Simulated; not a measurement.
# PtSe2: a single-point run

Wanted: a converged single-point run for PtSe2, and a check of what comes out. The structure is shown as the input types it.

The COD entry's cell or inner coordinates are ideal or old and differ from later refinements, so a difference from it is no clean test against experiment.

Program: an electronic-structure code. Level of theory: density functional or hybrid calculation with the settings of its input, plane waves (as first typed). These are calculated values, not measurements.

3 further runs of the same task are left out: 2 for a known fault of the program, 1 that didn't finish.

**Experimental background.**

Angle-resolved photoemission on a single crystal, cleaved in situ and held at 20 K, shows a type-II Dirac point on the Γ–A line. It lies 1.48 eV below the Fermi level at kz = 0.37 c*, where c* = 2π/c, and the cone is strongly tilted along the out-of-plane direction [1].

X-ray photoelectron spectroscopy places the main Pt 4f component, assigned to PtSe₂, at about 72.3 eV in films made by selenising platinum layers 0.5 nm [4] and 5 nm [2] thick. Both spectra also contain smaller contributions from oxides and unreacted metal [2, 4]. A film grown by metal-organic chemical vapour deposition gives 73.3 eV, with C 1s as the charge reference [5]. The two positions differ by 1.0 eV, so the absolute binding energy is less certain than either figure suggests.

Raman spectroscopy at room temperature gives the in-plane Eg mode at about 175 cm⁻¹ and the out-of-plane A1g mode at 205 cm⁻¹ in a bulk crystal [1]. Selenised films give about 176 and 210 cm⁻¹, the Eg mode rising slightly as the film becomes thinner [2]. Rounded positions near 200 and 300 cm⁻¹, given for Eg and A1g in bulk and atomically thin samples [3], conflict with these measurements and should not be used for comparison. Anharmonicity and thermal expansion should put the room-temperature frequencies slightly below those of a static harmonic calculation.

A weaker feature near 230 cm⁻¹ in selenised films is attributed to a longitudinal optical mode by analogy with related layered compounds [2]. In the film from 0.5 nm of platinum it resolves into peaks near 230 and 237 cm⁻¹, assigned jointly to the A2u and Eu longitudinal modes [4].

Low-frequency Raman and coherent phonon spectroscopy follow the layer-breathing modes of films grown by molecular beam epitaxy on ZnO(0001). Through a linear chain model, these yield C33 = 31.8 ± 0.95 GPa and, extrapolated to the bulk, a cross-plane longitudinal sound velocity of 1873 ± 42 m/s [6].

Sources

[1] "Experimental evidence of type-II Dirac fermions in PtSe2" (2017, arXiv:1703.04242)
[2] "High-performance hybrid electronic devices from layered PtSe2 films grown at low temperature" (2016, arXiv:1606.08673)
[3] "Atomically thin noble metal dichalcogenide: a broadband mid-infrared semiconductor" (2018, doi:10.1038/s41467-018-03935-0)
[4] "Raman Characterization of Platinum Diselenide Thin Films" (2015, arXiv:1512.09317)
[5] "Metal-Organic Chemical Vapor Deposition of PtSe2" (2023, arXiv:2301.13709)
[6] "Phonon dynamics and thermal conductivity of PtSe2 thin films: Impact of crystallinity and film thickness on heat dissipation" (2021, arXiv:2111.13395)

The runs below aren't set against these values.

**1. The system as given**

Symmetry: P-3m1, No. 164, trigonal system. Conventional cell: a = 3.729 Å, b = 3.729 Å, c = 5.277 Å, α = 90.00°, β = 90.00°, γ = 120.00°. Around Pt (site symmetry -3m) lie 6 Se at 2.51 Å. Se (site symmetry 3m) has 3 Pt at 2.51 Å as nearest neighbours.

Coordinates:

```xyz
3
Lattice="3.7287 0.0000 0.0000 -1.8643 3.2291 0.0000 0.0000 0.0000 5.2770" Properties=species:S:1:pos:R:3 pbc="T T T"
Pt    0.0000    0.0000    0.0000
Se    0.0000    2.1527    1.2993
Se    1.8643    1.0764    3.9777
```

**2. The run**

input.yaml reads:

```yaml
crystal:
  lattice:
    - [3.7286599563, 0.0, 0.0]
    - [-1.8643299782, 3.2291142443, 0.0]
    - [0.0, 0.0, 5.2770335836]
  atoms:
    - { symbol: Pt, position: [0.0, 0.0, 0.0] }
    - { symbol: Se, position: [0.3333333333, 0.6666666667, 0.2462223015] }
    - { symbol: Se, position: [0.6666666667, 0.3333333333, 0.7537776985] }
kpoints:
  mp_grid: { grid: [6, 6, 4] }
hamiltonian:
  xc: r2scan
scf:
  occupations: { method: fermi_dirac, width: 0.02 }
  n_extra_bands: 4
  max_iter: 50
output:
  forces: true
  stress: true
  eigenvalues: true
basis:
  ecutwfc: 120
```

Started as:

```bash
> dft run input.yaml --threads 4 --pin off --max-ram 3686MiB --backend cpu --events-out ev --progress --plain --runs-dir out
```

What happens when this is run?

This run ends as converged, with warnings (cutoff below recommended). Its log warns: «basis.ecutwfc = 120 eV is below the records' recommended 500 eV ...»

The suspect setting: basis.ecutwfc is 120. The basis cutoff is far too low: the plane waves can't represent the orbitals near the cores. The potentials' recommended cutoff is 500 eV.

To check: delete basis.ecutwfc (the default then holds).

Time and hardware: of two timed runs behind this (inputs of 3 atoms), the shorter needed 0.68 s of wall time and the longer 1.9 s, on 4 threads (processor not recorded). Among them: r2SCAN single point, 1.9 s. The program was a development build.
